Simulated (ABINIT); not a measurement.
# HfPbO3 (Pm-3m) in ABINIT: single point with PBE

Aim: the single point of HfPbO3 with PBE.

Everything below comes from runs of ABINIT 10.8.3 (patched build). Logs are shortened: lines on timing, memory, paths and dates and some standing lists are left out, and cuts for length are marked. The log counts tension as positive stress, the text compression.

## Step 1: The structure

The structure is cubic, space group Pm-3m (No. 221). Conventional cell: a = 4.155 Å, b = 4.155 Å, c = 4.155 Å, α = 90.00°, β = 90.00°, γ = 90.00°. Around Pb (site symmetry m-3m) lie 12 O at 2.94 Å. Hf (site symmetry m-3m) is surrounded by 6 O at 2.08 Å. Around O (site symmetry 4/mmm) lie 2 Hf at 2.08 Å.

The cell comes from a database or a generator and needn't be the stable form of this composition.

## Step 2: Single point, PBE

run.abi reads:

```
# Pseudopotentials
pp_dirpath "./"
pseudos "Pb.upf, Hf.upf, O.upf"

# Structure
acell 3*1.0 Angstrom
rprim
     4.1554810000     0.0000000000     0.0000000000
     0.0000000000     4.1554810000     0.0000000000
     0.0000000000     0.0000000000     4.1554810000
ntypat 3
znucl 82 72 8
natom 5
typat 1 2 3 3 3
xred
     0.0000000000     0.0000000000     0.0000000000
     0.5000000000     0.5000000000     0.5000000000
     0.5000000000     0.5000000000     0.0000000000
     0.5000000000     0.0000000000     0.5000000000
     0.0000000000     0.5000000000     0.5000000000

# Plane-wave basis
ecut 36.0

# k points
kptopt 1
ngkpt 5 5 5
nshiftk 1
shiftk 0.0 0.0 0.0

# Exchange and correlation
ixc 11

# Bands and occupations
nband 27
occopt 3
tsmear 0.05 eV

# SCF cycle
nstep 100
tolvrs 1.0e-10

# Output
iomode 3
prtwf 0
prteig 0
prtebands 0
enunit 1
prtden 1
prtvha 1
prtvclmb 1
prtpot 1
prtelf 1
```

Potentials or basis: PseudoDojo NC SR PBE v0.4.1 standard.

Run with:

```sh
$ abinit run.abi > log 2>&1
```

run.abo:

```text
.Version 10.8.3 of ABINIT
 Symmetries : space group Pm -3 m (#221); Bravais cP (primitive cubic)
================================================================================
 Values of the parameters that define the memory need of the present run
     intxc =       0    ionmov =       0      iscf =       7    lmnmax =       8
     lnmax =       8     mgfft =      45  mpssoang =       4    mqgrid =    3001
     natom =       5  nloc_mem =       1    nspden =       1   nspinor =       1
    nsppol =       1      nsym =      48    n1xccc =    2501    ntypat =       3
    occopt =       3   xclevel =       2
       mpw =        5013          nfft =       91125          nkpt =          10
================================================================================
================================================================================

--------------------------------------------------------------------------------
------------- Echo of variables that govern the present computation ------------
--------------------------------------------------------------------------------
 -outvars: echo values of preprocessed input variables --------
            acell      1.8897261259E+00  1.8897261259E+00  1.8897261259E+00 Bohr
              amu      2.07200000E+02  1.78490000E+02  1.59994000E+01
             ecut      3.60000000E+01 Hartree
           enunit           1
              ixc          11
         kptrlatt        5    0    0      0    5    0      0    0    5
          kptrlen      3.92636051E+01
            natom           5
            nband          27
            ngfft          45      45      45
             nkpt          10
            nstep         100
             nsym          48
           ntypat           3
           occopt           3
        prtebands           0
           prteig           0
           prtelf           1
           prtpot           1
         prtvclmb           1
           prtvha           1
            prtwf           0
            rprim      4.1554810000E+00  0.0000000000E+00  0.0000000000E+00
                       0.0000000000E+00  4.1554810000E+00  0.0000000000E+00
                       0.0000000000E+00  0.0000000000E+00  4.1554810000E+00
          spgroup         221
           tolvrs      1.00000000E-10
           tsmear      1.83746611E-03 Hartree
            typat      1  2  3  3  3
           xangst      0.0000000000E+00  0.0000000000E+00  0.0000000000E+00
                       2.0777405000E+00  2.0777405000E+00  2.0777405000E+00
                       2.0777405000E+00  2.0777405000E+00  0.0000000000E+00
                       2.0777405000E+00  0.0000000000E+00  2.0777405000E+00
                       0.0000000000E+00  2.0777405000E+00  2.0777405000E+00
            xcart      0.0000000000E+00  0.0000000000E+00  0.0000000000E+00
                       3.9263605057E+00  3.9263605057E+00  3.9263605057E+00
                       3.9263605057E+00  3.9263605057E+00  0.0000000000E+00
                       3.9263605057E+00  0.0000000000E+00  3.9263605057E+00
                       0.0000000000E+00  3.9263605057E+00  3.9263605057E+00
             xred      0.0000000000E+00  0.0000000000E+00  0.0000000000E+00
                       5.0000000000E-01  5.0000000000E-01  5.0000000000E-01
                       5.0000000000E-01  5.0000000000E-01  0.0000000000E+00
                       5.0000000000E-01  0.0000000000E+00  5.0000000000E-01
                       0.0000000000E+00  5.0000000000E-01  5.0000000000E-01
            znucl       82.00000   72.00000    8.00000

================================================================================

 chkinp: Checking input parameters for consistency.

================================================================================
== DATASET  1 ==================================================================

--- !DatasetInfo
iteration_state: {dtset: 1, }
dimensions: {natom: 5, nkpt: 10, mband: 27, nsppol: 1, nspinor: 1, nspden: 1, mpw: 5013, }
cutoff_energies: {ecut:  36.0, pawecutdg:  -1.0, }
electrons: {nelect:   4.40000000E+01, charge:   0.00000000E+00, occopt:   3.00000000E+00, tsmear:   1.83746611E-03, }
meta: {optdriver: 0, ionmov: 0, optcell: 0, iscf: 7, paral_kgb: 0, }
...

 Exchange-correlation functional for the present dataset will be:
  GGA: Perdew-Burke-Ernzerhof functional - ixc=11
  J.P.Perdew, K.Burke, M.Ernzerhof, PRL 77, 3865 (1996)

 Real(R)+Recip(G) space primitive vectors, cartesian coordinates (Bohr,Bohr^-1):
 R(1)=  7.8527210  0.0000000  0.0000000  G(1)=  0.1273444  0.0000000  0.0000000
 R(2)=  0.0000000  7.8527210  0.0000000  G(2)=  0.0000000  0.1273444  0.0000000
 R(3)=  0.0000000  0.0000000  7.8527210  G(3)=  0.0000000  0.0000000  0.1273444
 Unit cell volume ucvol=  4.8423983E+02 bohr^3
[... 84 lines left out ...]
- [  5.0000E-01,   5.0000E-01,   5.0000E-01, Hf]
- [  5.0000E-01,   5.0000E-01,   0.0000E+00,  O]
- [  5.0000E-01,   0.0000E+00,   5.0000E-01,  O]
- [  0.0000E+00,   5.0000E-01,   5.0000E-01,  O]
cartesian_forces: # hartree/bohr
- [ -0.00000000E+00,  -0.00000000E+00,  -0.00000000E+00, ]
- [ -0.00000000E+00,  -0.00000000E+00,  -0.00000000E+00, ]
- [ -0.00000000E+00,  -0.00000000E+00,  -0.00000000E+00, ]
- [ -0.00000000E+00,  -0.00000000E+00,  -0.00000000E+00, ]
- [ -0.00000000E+00,  -0.00000000E+00,  -0.00000000E+00, ]
force_length_stats: {min:   0.00000000E+00, max:   0.00000000E+00, mean:   0.00000000E+00, }
...

 Integrated electronic density in atomic spheres:
 ------------------------------------------------
 Atom  Sphere_radius  Integrated_density
    1        2.00000         10.05593149
    2        2.00000          8.33507918
    3        2.00000          6.20533632
    4        2.00000          6.20533632
    5        2.00000          6.20533632
================================================================================

 ----iterations are completed or convergence reached----

 Mean square residual over all n,k,spin=   29.523E-07; max=  31.308E-05
 reduced coordinates (array xred) for    5 atoms
       0.000000000000      0.000000000000      0.000000000000
       0.500000000000      0.500000000000      0.500000000000
       0.500000000000      0.500000000000      0.000000000000
       0.500000000000      0.000000000000      0.500000000000
       0.000000000000      0.500000000000      0.500000000000
 rms dE/dt=  0.0000E+00; max dE/dt=  0.0000E+00; dE/dt below (all hartree)
    1       0.000000000000      0.000000000000      0.000000000000
    2       0.000000000000      0.000000000000      0.000000000000
    3       0.000000000000      0.000000000000      0.000000000000
    4       0.000000000000      0.000000000000      0.000000000000
    5       0.000000000000      0.000000000000      0.000000000000

 cartesian coordinates (angstrom) at end:
    1      0.00000000000000     0.00000000000000     0.00000000000000
    2      2.07774050000000     2.07774050000000     2.07774050000000
    3      2.07774050000000     2.07774050000000     0.00000000000000
    4      2.07774050000000     0.00000000000000     2.07774050000000
    5      0.00000000000000     2.07774050000000     2.07774050000000

 cartesian forces (hartree/bohr) at end:
    1     -0.00000000000000    -0.00000000000000    -0.00000000000000
    2     -0.00000000000000    -0.00000000000000    -0.00000000000000
    3     -0.00000000000000    -0.00000000000000    -0.00000000000000
    4     -0.00000000000000    -0.00000000000000    -0.00000000000000
    5     -0.00000000000000    -0.00000000000000    -0.00000000000000
 frms,max,avg= 0.0000000E+00 0.0000000E+00   0.000E+00  0.000E+00  0.000E+00 h/b

 cartesian forces (eV/Angstrom) at end:
    1     -0.00000000000000    -0.00000000000000    -0.00000000000000
    2     -0.00000000000000    -0.00000000000000    -0.00000000000000
    3     -0.00000000000000    -0.00000000000000    -0.00000000000000
    4     -0.00000000000000    -0.00000000000000    -0.00000000000000
    5     -0.00000000000000    -0.00000000000000    -0.00000000000000
 frms,max,avg= 0.0000000E+00 0.0000000E+00   0.000E+00  0.000E+00  0.000E+00 e/A
 length scales=  1.889726125908  1.889726125908  1.889726125908 bohr
              =  1.000000000000  1.000000000000  1.000000000000 angstroms
 Fermi (or HOMO) energy (eV) =   6.37040   Average Vxc (eV)= -11.25836
 Eigenvalues (   eV  ) for nkpt=  10  k points:
 kpt#   1, nband= 27, wtk=  0.00800, kpt=  0.0000  0.0000  0.0000 (reduced coord)
 -54.95693  -23.71165  -23.71165  -23.71165  -12.01590  -11.36223  -11.36223  -10.71320
 -10.71320  -10.71320  -10.55377  -10.55377   -1.21938    2.32596    2.32596    2.32596
   4.02830    4.02830    4.02830    4.51329    4.51329    4.51329    9.25341    9.25341
   9.25341   11.42734   11.42734
 prteigrs : prtvol=0 or 1, do not print more k-points.

--- !EnergyTerms
iteration_state     : {dtset: 1, }
comment             : Components of total free energy in Hartree
kinetic             :  8.22057584012195E+01
hartree             :  3.08596357581780E+01
xc                  : -4.68454192665226E+01
Ewald energy        : -1.27434682339648E+02
psp_core            :  7.72777596701172E+00
local_psp           : -1.03740668126307E+02
non_local_psp       : -1.93997630229516E+01
internal            : -1.76627362629020E+02
'-kT*entropy'       :  1.73513471298987E-15
total_energy        : -1.76627362629020E+02
total_energy_eV     : -4.80627538610721E+03
band_energy         : -1.37798404121424E+01
...

 Cartesian components of stress tensor (hartree/bohr^3)
  sigma(1 1)=  2.36729490E-05  sigma(3 2)=  0.00000000E+00
  sigma(2 2)=  2.36729490E-05  sigma(3 1)=  0.00000000E+00
  sigma(3 3)=  2.36729490E-05  sigma(2 1)=  0.00000000E+00

-Cartesian components of stress tensor (GPa)         [Pressure= -6.9648E-01 GPa]
- sigma(1 1)=  6.96482205E-01  sigma(3 2)=  0.00000000E+00
- sigma(2 2)=  6.96482205E-01  sigma(3 1)=  0.00000000E+00
- sigma(3 3)=  6.96482205E-01  sigma(2 1)=  0.00000000E+00

== END DATASET(S) ==============================================================
================================================================================

 -outvars: echo values of variables after computation  --------
            acell      1.8897261259E+00  1.8897261259E+00  1.8897261259E+00 Bohr
           etotal     -1.7662736263E+02
            fcart     -0.0000000000E+00 -0.0000000000E+00 -0.0000000000E+00
                      -0.0000000000E+00 -0.0000000000E+00 -0.0000000000E+00
                      -0.0000000000E+00 -0.0000000000E+00 -0.0000000000E+00
                      -0.0000000000E+00 -0.0000000000E+00 -0.0000000000E+00
                      -0.0000000000E+00 -0.0000000000E+00 -0.0000000000E+00
            rprim      4.1554810000E+00  0.0000000000E+00  0.0000000000E+00
                       0.0000000000E+00  4.1554810000E+00  0.0000000000E+00
                       0.0000000000E+00  0.0000000000E+00  4.1554810000E+00
           strten      2.3672948972E-05  2.3672948972E-05  2.3672948972E-05
                       0.0000000000E+00  0.0000000000E+00  0.0000000000E+00
           xangst      0.0000000000E+00  0.0000000000E+00  0.0000000000E+00
                       2.0777405000E+00  2.0777405000E+00  2.0777405000E+00
                       2.0777405000E+00  2.0777405000E+00  0.0000000000E+00
                       2.0777405000E+00  0.0000000000E+00  2.0777405000E+00
                       0.0000000000E+00  2.0777405000E+00  2.0777405000E+00
             xred      0.0000000000E+00  0.0000000000E+00  0.0000000000E+00
                       5.0000000000E-01  5.0000000000E-01  5.0000000000E-01
                       5.0000000000E-01  5.0000000000E-01  0.0000000000E+00
                       5.0000000000E-01  0.0000000000E+00  5.0000000000E-01
                       0.0000000000E+00  5.0000000000E-01  5.0000000000E-01
 Calculation completed.
```

It took 28 s on 1 thread of AMD EPYC 9R45 (Zen 5), shared host; peak memory 0.1 GiB.

Results:

```yaml
Free_energy: -4806.2754 eV
Band_gap_on_the_k_mesh: 2.93 eV, indirect (least direct gap 3.14 eV)
Valence_electrons_inside_the_program's_atomic_spheres: Pb 10.06; Hf 8.34; O 6.21
```

Caveat: the cutoff is too short for stress, so the log's stress isn't used; spin-orbit coupling is left out, which as a rule narrows the gap of such compounds by several tenths of an eV; an odd mesh through Γ misses points on the zone boundary, where band edges often lie.
